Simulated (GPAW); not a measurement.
Runs of GPAW 26.7.0 on CaHBr. It takes space group P4/nmm (No. 129, tetragonal). The conventional cell has a = 3.858 Å, b = 3.858 Å, c = 7.911 Å, α = 90.00°, β = 90.00°, γ = 90.00°. Around Br (site symmetry 4mm) lie 4 Ca at 3.11 Å and 4 H at 3.25 Å. Ca (site symmetry 4mm) is surrounded by 4 H at 2.22 Å. H (site symmetry -4m2) has 4 Ca at 2.22 Å as nearest neighbours. 

| task | level | potentials or basis | k mesh | band path | band points | gap on the mesh (eV) | V0 of scaled cells (Å³/atom) | B0 (GPa) |
| --- | --- | --- | --- | --- | --- | --- | --- | --- |
| band structure | r2SCAN | GPAW PAW data sets (gpaw-data 1.2.1), pw | 6 × 6 × 3 | GXMGZRAZ,XR,MA | 80 | 4.46 | - | - |
| single point | TB-mBJ | GPAW PAW data sets for LDA (gpaw-data 1.2.1), pw | 6 × 6 × 4 | - | - | (a) | - | - |
| equation of state | PBE | GPAW PAW data sets (gpaw-data 1.2.1), pw | 7 × 7 × 4 | - | - | - | 20.44 | (b) |
| equation of state | PBEsol | PAW data sets generated in the run's folder for this functional, pw | 6 × 6 × 3 | - | - | - | 19.39 | 40 |

Alike in all rows: no spin polarisation; cell as given; cutoff (eV) 600; smearing fermi-dirac 0.05 eV.

**Question.** Estimate the missing entries.

**Answer.** (a) 4.99; (b) 36.

Caveats: the PAW data sets were made with another functional, which shifts forces and pressure a little (some runs); the cell was scaled at fixed shape and fractional positions, which overstates the stiffness of a crystal with free parameters, most of all of layers and chains (some runs); the mesh misses the band edges, which the band path finds closer together (some runs); a model potential gives levels but no total energy (some runs).

A k mesh can miss the band edges, and the runs leave out spin-orbit coupling on Br.

Wall time of the runs with 6 atoms in the input: TB-mBJ single point, 3.7 min; PBEsol equation of state, 4.9 min; PBE equation of state, 7.4 min; r2SCAN band structure, 9.6 min. They ran on one thread of Arm Neoverse V2. Each time covers all that its run computed. The hosts were shared with other jobs, which can slow a run.
